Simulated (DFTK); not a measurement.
# SiRu (Pm-3m) in DFTK: a series of runs

One crystal, SiRu, is run at these levels: WC, r2SCAN+U; tasks: local Kohn-Sham potential, band structure.

All numbers are computed with DFTK 0.8.2; they aren't measurements. Logs are shortened: lines on timing, memory, paths and dates and some standing lists are left out, and cuts for length are marked.

### 1 The crystal as given

The structure is cubic, space group Pm-3m (No. 221). The conventional cell has a = 2.916 Å, b = 2.916 Å, c = 2.916 Å, α = 90.00°, β = 90.00°, γ = 90.00°. Ru (site symmetry m-3m) is surrounded by 8 Si at 2.53 Å. Around Si (site symmetry m-3m) lie 8 Ru at 2.53 Å.

The cell comes from a database or a generator and needn't be the stable form of this composition.

### 2 Local Kohn-Sham potential, WC, collinear spin, random start

run.jl reads:

```julia
using DFTK
using PseudoPotentialData
using Unitful, UnitfulAtomic
using LinearAlgebra, Printf
using AtomsBase
include("save.jl")
disable_threading()

cell = [[2.91612407, 0.0, 0.0],
        [0.0, 2.91612407, 0.0],
        [0.0, 0.0, 2.91612407]]u"Å"
system = periodic_system([:Ru => [0.0, 0.0, 0.0],
                          :Si => [0.5, 0.5, 0.5]],
                         cell; fractional=true)
lattice   = austrip.(hcat(cell_vectors(system)...))
symbols   = atomic_symbol(system, :) .|> Symbol
positions = [lattice \ austrip.(position(system, i)) for i in 1:length(system)]
pseudopotentials = PseudoFamily("cp2k.nc.sr.pbe.v0_1.semicore.gth")
elements = Dict(s => ElementPsp(s, pseudopotentials) for s in unique(symbols))
atoms    = [elements[s] for s in symbols]
magnetic_moments = [0.21, 0.0]

build_model(lattice, positions; symmetries=true) =
    model_DFT(lattice, atoms, positions;
              functionals=[:gga_x_wc, :gga_c_pbe],
              magnetic_moments,
              spin_polarization=:collinear,
              temperature=austrip(0.15u"eV"),
              smearing=Smearing.FermiDirac(),
              symmetries)
Ecut  = 34.0  # hartree
kgrid = [9, 9, 9]
tol   = 1e-6
to_GPa = ustrip(uconvert(u"GPa", 1u"hartree/bohr^3"))

model = build_model(lattice, positions)
basis = PlaneWaveBasis(model; Ecut, kgrid)
display(basis)
scfres = self_consistent_field(basis;
                               tol,
                               ρ=guess_density(basis, magnetic_moments),
                               nbandsalg=AdaptiveBands(model; n_bands_converge=15))
display(scfres.energies)
@printf "Fermi level: %.6f eV\n" ustrip(auconvert(u"eV", something(scfres.εF, NaN)))
forces = compute_forces_cart(scfres)
println("Forces (eV/Å)")
for (s, f) in zip(symbols, forces)
    @printf "%-3s %12.6f %12.6f %12.6f\n" s ustrip.(auconvert.(u"eV/Å", f))...
end
stress = compute_stresses_cart(scfres)
println("Stress (GPa)")
display(round.(stress * to_GPa; digits=4))
@printf "Total moment: %.4f μB\n" sum(spin_density(scfres.ρ)) * scfres.basis.dvol
println("Levels at the first k-point (eV): ", round.(ustrip.(auconvert.(u"eV", scfres.eigenvalues[1])); digits=4))
save_scf!(scfres; forces, stress)

V = DFTK.total_local_potential(scfres.ham)
planar = ustrip.(auconvert.(u"eV", sum(V[:, :, :, 1]; dims=(1, 2))[:] / prod(size(V)[1:2])))
println("Local Kohn-Sham potential (eV) averaged over planes along the third lattice vector")
foreach((i, v) -> @printf("%7.4f %10.4f\n", (i - 1) / length(planar), v), eachindex(planar), planar)
results["planar"] = planar; save_field!("potential", V)
```

Potentials or basis: cp2k.nc.sr.pbe.v0_1.semicore.gth (PBE, GTH).

On the command line:

```bash
julia --threads=1 run.jl  # save.jl only writes the numbers to a file and isn't shown; printed stress counts tension as positive; times include loading and compiling
```

The program printed:

```text
PlaneWaveBasis discretization:

    Ecut                 : 34.0 Ha
    fft_size             : (32, 32, 32), 32768 total points
    kgrid                : MonkhorstPack([9, 9, 9])
    num.   red. kpoints  : 729
    num. irred. kpoints  : 35

    Discretized Model(gga_x_wc+gga_c_pbe, 3D):
        lattice (in Bohr)    : [5.51068   , 0         , 0         ]
                               [0         , 5.51068   , 0         ]
                               [0         , 0         , 5.51068   ]
        unit cell volume     : 167.35 Bohr³

        atoms                : RuSi
        pseudopot. family    : PseudoFamily("cp2k.nc.sr.pbe.v0_1.semicore.gth")

        num. electrons       : 20
        spin polarization    : collinear
        temperature          : 0.0055124 Ha
        smearing             : DFTK.Smearing.FermiDirac()

        terms                : Kinetic()
                               AtomicLocal()
                               AtomicNonlocal()
                               Ewald(nothing)
                               PspCorrection()
                               Hartree()
                               Xc(gga_x_wc, gga_c_pbe)
                               Entropy()
n     Energy            log10(ΔE)   log10(Δρ)   Magnet   |Magn|   Diag   Δtime
---   ---------------   ---------   ---------   ------   ------   ----   ------
  1   -94.69587553354                    0.18    0.012    0.012    4.2    5.08s
  2   -96.87931343100        0.34       -0.22    0.011    0.014    4.5    4.66s
  3   -98.57746265428        0.23       -0.86    0.003    0.007    4.3    4.72s
  4   -98.63929859236       -1.21       -1.45    0.001    0.002    3.0    3.48s
  5   -98.64028891819       -3.00       -1.88    0.000    0.001    1.0    2.32s
  6   -98.64062180361       -3.48       -2.45    0.000    0.000    1.9    2.86s
  7   -98.64063714164       -4.81       -3.30    0.000    0.000    1.7    2.74s
  8   -98.64063791950       -6.11       -3.64    0.000    0.000    2.8    3.33s
  9   -98.64063793702       -7.76       -4.59    0.000    0.000    1.2    2.35s
 10   -98.64063793815       -8.95       -4.94    0.000    0.000    2.9    3.44s
 11   -98.64063793841       -9.59       -5.96    0.000    0.000    1.4    2.68s
 12   -98.64063793841      -11.40       -6.49    0.000    0.000    3.0    3.56s
Energy breakdown (in Ha):
    Kinetic             34.2457362
    AtomicLocal         -62.5837446
    AtomicNonlocal      -3.3148480
    Ewald               -79.3362506
    PspCorrection       3.5459260
    Hartree             20.2299399
    Xc                  -11.4263635
    Entropy             -0.0010333

    total               -98.640637938411
Fermi level: 15.086366 eV
Forces (eV/Å)
Ru     -0.000000    -0.000000     0.000000
Si     -0.000000    -0.000000    -0.000000
Stress (GPa)
3×3 StaticArraysCore.SMatrix{3, 3, Float64, 9} with indices SOneTo(3)×SOneTo(3):
 15.2202  -0.0      0.0
  0.0     15.2202  -0.0
 -0.0      0.0     15.2202
Total moment: 0.0000 μB
Levels at the first k-point (eV): [-61.0515, -28.0284, -28.0284, -28.0284, 1.7543, 9.792, 9.792, 14.0798, 14.0798, 14.0798, 17.636, 17.636, 17.636, 24.468, 24.468, 26.3126, 33.8748, 33.875]
Local Kohn-Sham potential (eV) averaged over planes along the third lattice vector
 0.0000   -16.4358
 0.0312   -17.3063
 0.0625   -18.9821
 0.0938   -19.5950
 0.1250   -18.0917
 0.1562   -15.0061
[... 24 lines left out ...]
 0.9375   -18.9821
 0.9688   -17.3063
```

It took 66 s on 1 thread of Intel Xeon Platinum 8488C (Sapphire Rapids), shared host; peak memory 1.7 GiB.

The run converged, but some of its settings lie outside the range that counts as converged, so its numbers aren't taken as properties of the crystal.

What came out:

| Item | Value |
| --- | --- |
| Free energy | -2684.1485 eV |
| Band gap on the k mesh | none (metal or under the smearing width) |
| Net moment | 0.00 μB per cell |
| Absolute moment | 0.00 μB per cell |

Caveat: the cutoff is short for these potentials, so energies and forces aren't converged, fitted volumes are rough and the log's stress (off by 3 to 10 GPa or more in trials) isn't used; the potentials were made for another functional, which shifts forces and pressure.

### 3 Band structure, r2SCAN+U

run.jl reads:

```julia
using DFTK
using PseudoPotentialData
using Unitful, UnitfulAtomic
using LinearAlgebra, Printf
using AtomsBase
include("save.jl")
disable_threading()

cell = [[2.91612407, 0.0, 0.0],
        [0.0, 2.91612407, 0.0],
        [0.0, 0.0, 2.91612407]]u"Å"
system = periodic_system([:Ru => [0.0, 0.0, 0.0],
                          :Si => [0.5, 0.5, 0.5]],
                         cell; fractional=true)
lattice   = austrip.(hcat(cell_vectors(system)...))
symbols   = atomic_symbol(system, :) .|> Symbol
positions = [lattice \ austrip.(position(system, i)) for i in 1:length(system)]
pseudopotentials = Dict(:Ru => "Ru.upf", :Si => "Si.upf")
elements = Dict(s => ElementPsp(s, pseudopotentials; rcut=10.0) for s in unique(symbols))
atoms    = [elements[s] for s in symbols]

build_model(lattice, positions; symmetries=false) =
    model_DFT(lattice, atoms, positions;
              functionals=r2SCAN(),
              temperature=austrip(0.1u"eV"),
              smearing=Smearing.FermiDirac(),
              extra_terms=[Hubbard(OrbitalManifold(:Ru, "4D") => 1.0u"eV")],
              symmetries)
Ecut  = 42.0  # hartree
kgrid = [4, 4, 4]
tol   = 1e-6
to_GPa = ustrip(uconvert(u"GPa", 1u"hartree/bohr^3"))

model = build_model(lattice, positions)
basis = PlaneWaveBasis(model; Ecut, kgrid)
display(basis)
hubbard_n = DFTK.guess_hubbard_n(basis)
hubbard_n[1][1, 1, 1] = ComplexF64[0.600 0.000 0.000 0.000 0.000; 0.000 0.600 0.000 0.000 0.000; 0.000 0.000 0.600 0.000 0.000; 0.000 0.000 0.000 0.600 0.000; 0.000 0.000 0.000 0.000 0.600]
scfres = self_consistent_field(basis;
                               tol,
                               nbandsalg=AdaptiveBands(model; n_bands_converge=15),
                               solver=ScfAndersonSolver(),
                               hubbard_n,
                               miniter=2)
display(scfres.energies)
@printf "Fermi level: %.6f eV\n" ustrip(auconvert(u"eV", something(scfres.εF, NaN)))
forces = compute_forces_cart(scfres)
println("Forces (eV/Å)")
for (s, f) in zip(symbols, forces)
    @printf "%-3s %12.6f %12.6f %12.6f\n" s ustrip.(auconvert.(u"eV/Å", f))...
end
stress = compute_stresses_cart(scfres)
println("Stress (GPa)")
display(round.(stress * to_GPa; digits=4))
println("Levels at the first k-point (eV): ", round.(ustrip.(auconvert.(u"eV", scfres.eigenvalues[1])); digits=4))
save_scf!(scfres; forces, stress)

points = Dict("G" => [0.0, 0.0, 0.0], "M" => [0.5, 0.5, 0.0], "R" => [0.5, 0.5, 0.5], "X" => [0.0, 0.5, 0.0])
segments = [("G", "X", 6), ("X", "M", 6), ("M", "G", 8), ("G", "R", 10), ("R", "X", 8), ("M", "R", 6)]
kcoords = vcat([[points[a] + t * (points[b] - points[a]) for t in range(0, 1, n)] for (a, b, n) in segments]...)
bands = compute_bands(scfres, ExplicitKpoints(kcoords); n_bands=17, tol=1e-5)
for (k, ε) in zip(bands.basis.kpoints, bands.eigenvalues)
    @printf "%d %8.4f %8.4f %8.4f " k.spin k.coordinate...
    println(join([@sprintf("%9.4f", e) for e in ustrip.(auconvert.(u"eV", ε .- scfres.εF))]))
end
results["band_energies"] = rows(bands.eigenvalues); results["band_kpoints"] = rows(kcoords)
```

Potentials or basis: in-house norm-conserving set (r2SCAN, scalar relativistic).

On the command line:

```bash
julia --threads=1 run.jl  # save.jl only writes the numbers to a file and isn't shown; printed stress counts tension as positive; times include loading and compiling
```

Run time: 7 min. Hardware: 1 thread of Intel Xeon Platinum 8488C (Sapphire Rapids), shared host; peak memory 2.6 GiB.

The run converged. Its results:

```
Free energy            : -3013.7751 eV
Pressure               : 1.1 GPa
Band gap on the k mesh : none (metal or under the smearing width)
```

Levels at the corners of the path, in eV from the Fermi level:
| point | band 6 | band 7 | band 8 | band 9 | band 10 | band 11 | band 12 | band 13 | band 14 | band 15 |
| --- | --- | --- | --- | --- | --- | --- | --- | --- | --- | --- |
| Γ | -5.61 | -5.61 | -1.47 | -1.47 | -1.47 | 2.70 | 2.70 | 2.70 | 9.68 | 9.68 |
| X | -8.97 | -4.54 | -3.97 | -3.97 | -1.12 | 1.09 | 5.44 | 9.31 | 9.31 | 9.74 |
| M | -4.95 | -4.72 | -4.72 | -3.13 | -3.13 | 0.54 | 3.35 | 4.60 | 6.29 | 12.95 |
| Γ | -5.61 | -5.61 | -1.47 | -1.47 | -1.47 | 2.70 | 2.70 | 2.70 | 9.68 | 9.68 |
| R | -7.92 | -7.92 | -3.21 | 0.66 | 0.66 | 2.76 | 2.76 | 2.76 | 6.47 | 6.47 |
| X | -8.97 | -4.54 | -3.97 | -3.97 | -1.12 | 1.09 | 5.44 | 9.31 | 9.31 | 9.74 |
| M | -4.95 | -4.72 | -4.72 | -3.13 | -3.13 | 0.54 | 3.35 | 4.60 | 6.29 | 12.95 |
| R | -7.92 | -7.92 | -3.21 | 0.66 | 0.66 | 2.76 | 2.76 | 2.76 | 6.47 | 6.47 |

Eigenvalues of the final occupation matrices:
```
     site  spin  trace               eigenvalues
atom 1 Ru     1   3.78  0.64 0.64 0.83 0.83 0.83
```

Caveat: the k mesh is coarse (spacing up to 0.54 Å⁻¹), so the values aren't converged; the Hubbard orbitals reach further out than in other programs, which can move energies by up to some tens of meV an atom; U without spin polarisation on a metal has little footing; the U is typed as a test and isn't derived for this compound.

### 4 The reference run

An earlier run on the cell as given: functional PBE; potentials or basis dojo.nc.sr.pbe.v0_4_1.standard.upf (PBE); cutoff 1143 eV; k mesh 9 × 9 × 9; occupations fermi-dirac, width 0.05 eV; no spin polarisation.

* Pressure: 6.0 GPa
* Band gap on the k mesh: none (metal or under the smearing width)
